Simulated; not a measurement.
Set up this calculation, as the native input.

| Property | Result |
| --- | --- |
| Task | density of states |
| Functional | PBEsol |
| Potentials or basis | all-electron LAPW, scalar-relativistic |
| Cutoff | 190 eV (chosen from the basis error) |
| Basis error allowed | 0.002 eV/atom |
| k mesh | 7 × 7 × 4 |
| Occupations | fermi-dirac, width 0.05 eV |
| Spin | collinear spin, ferromagnetic start |
| Starting moments | [0.0, 0.0, 4.0] μB |
| Hubbard terms | Mn d U = 2 eV |

The system is MnI2.

```
I Mn
1.0
     4.16000    0.00000    0.00000
    -2.08000    3.60267    0.00000
     0.00000    0.00000    6.82000
I Mn
2 1
Direct
  0.66667 0.33333 0.75000
  0.33333 0.66667 0.25000
  0.00000 0.00000 0.00000
```

These files were run (other wordings do the same):

input.yaml

```yaml
crystal:
  lattice:
    - [4.16, 0.0, 0.0]
    - [-2.08, 3.6026656797, 0.0]
    - [0.0, 0.0, 6.82]
  atoms:
    - { symbol: I, position: [0.6666666667, 0.3333333333, 0.75] }
    - { symbol: I, position: [0.3333333333, 0.6666666667, 0.25] }
    - { symbol: Mn, position: [0.0, 0.0, 0.0], spin: 4.0 }
kpoints:
  mp_grid: { grid: [7, 7, 4] }
scf:
  occupations: { method: fermi_dirac, width: 0.05 }
hamiltonian:
  xc: pbesol
  pseudopotentials: { kind: all_electron, lapw: { basis_error: 0.002 } }
  hubbard:
    sites: [{ species: Mn, l: d, u_eff: 2 }]
    double_counting: fll
    projectors: ortho-atomic
magnetization:
  spin_polarized: true
output:
  forces: true
  stress: true
  eigenvalues: true
  dos: { projected: false, de: 0.1, e_range: [-14, 8] }
  hubbard: {}
```

Potentials or basis: all-electron LAPW, scalar-relativistic.

The run is started by

```console
$ dft run input.yaml --threads 4 --pin off --max-ram 12288MiB --backend cpu --events-out ev --progress --plain --runs-dir out
```

It gave:

```json
{
  "Pressure": "-1.8 GPa",
  "Largest force": "0.420 eV/Å",
  "Band gap on the k mesh": "1.97 eV, indirect (least direct gap 2.12 eV)",
  "Net moment": "5.00 μB per cell",
  "Absolute moment": "5.00 μB per cell",
  "Site moments": "I +0.08; Mn +4.66 μB"
}
```

Caveat: the magnetic state may not be the lowest; U is the effective U less J, on atomic orbitals that reach past the spheres; spin-orbit coupling is left out, which moves the levels of the heavy elements; an odd mesh through Γ misses points on the zone boundary, where band edges often lie; the cell's inner coordinates are idealised or old, which leaves forces on the atoms; this functional lacks dispersion, which binds the layers, so the pressure and a relaxed spacing across them are unreliable; the density of states is complete only up to the lowest level of the last band computed.

Run time: 15 s on 4 threads of Intel(R) Xeon(R) Platinum 8259CL CPU @ 2.50GHz (Skylake/Cascade Lake), with other jobs on the host, peak memory 0.56 GiB.
